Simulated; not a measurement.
# W₂N: moving N off its site

W₂N, P-3m1, a = 2.802 Å, c = 17.452 Å (as given, not relaxed at this level: 0.2 GPa, forces to 0.06 eV/Å). The structure is a Materials Project entry; whether it is the stable form wasn't checked. The program: PBEsol, PAW, 420 eV, Γ-centred 18×18×4 mesh on 9 atoms, Gaussian smearing 0.15 eV; no spin polarisation.

```
W N
1.0
     2.80246    0.00000    0.00000
    -1.40123    2.42701    0.00000
     0.00000    0.00000   17.45168
W N
6 3
Direct
  0.00000 0.00000 0.07593
  0.00000 0.00000 0.92407
  0.33333 0.66667 0.26252
  0.66667 0.33333 0.73748
  0.33333 0.66667 0.41761
  0.66667 0.33333 0.58239
  0.00000 0.00000 0.50000
  0.33333 0.66667 0.15068
  0.66667 0.33333 0.84932
```

Atom 7 (N) moves by x along the unit vector (-0.647, -0.374, -0.664), with its periodic images; all else is held. y is the free energy of the cell over the start, F the force along the path summed over the moved atoms. Symmetry makes y even in x.

| x (Å) | y (meV) | F (eV/Å) |
| --- | --- | --- |
| -0.300 | ? | ? |
| -0.100 | 56.5 | 1.16 |
| 0.000 | 0.0 | 0.00 |
| 0.050 | 13.9 | -0.56 |
| 0.150 | 130.9 | -1.84 |
| 0.200 | 241.9 | -2.63 |
| 0.250 | 396.2 | -3.57 |

Problem. Fit y = c2 x² + c4 x⁴ to the energies of the other rows, give the force constant, and predict energy and force of the missing row.

Solution. Least squares on the rows shown. y = 5525.3 x² + 13026 x⁴. The force constant is 2 c2 = 11.1 eV/Å² (for all images moving together, not for a lone atom). The force −dy/dx at the missing row is 4.72 eV/Å (computed 4.71). At x = -0.300 the fit asked for gives 602.8 meV. The run gave 602.3 meV, so the fit is 0.5 meV too high, a small miss on the scale of the series.

The cell has an odd number of electrons and ran without spin polarisation, so a magnetic or disproportionated state may lie lower. Spin–orbit coupling is left out, which can shift energies with elements as heavy as these.

The centrosymmetric N site is a minimum along this path, and the well stiffens with displacement. The path points straight at one of the six W neighbours, so each step shortens one W–N bond and stretches the one opposite. Inversion cancels the odd terms of the two bonds, but not the even ones. The steep rise of short-range repulsion on the compressed side, only partly offset by the softening of the stretched bond, probably accounts for the positive quartic term. Strong W 5d–N 2p bonding fits the large harmonic term.

The small miss at -0.300 Å, beyond the fitted range, suggests that higher-order terms matter little up to there. The vanishing force at the origin is imposed by symmetry; it is the positive curvature that shows a restoring force. Because the path mixes in-plane and axial motion, which the trigonal site keeps distinct, the force constant is a weighted mean of two stiffnesses and doesn't by itself give a phonon frequency.

Timing: 7 of the runs behind this (PBEsol single point; inputs of 9 atoms) needed 34 to 86 s of wall time each (median 60 s), on 2 threads of Intel Xeon 6975P-C (Granite Rapids) or Intel Xeon Platinum 8375C (Ice Lake). Launch command: `dft run input.yaml --threads 2 --pin off --max-ram 5120MiB --backend cpu --events-out ev --progress --plain --runs-dir out`. The hosts were shared with other jobs. The program was a development build.
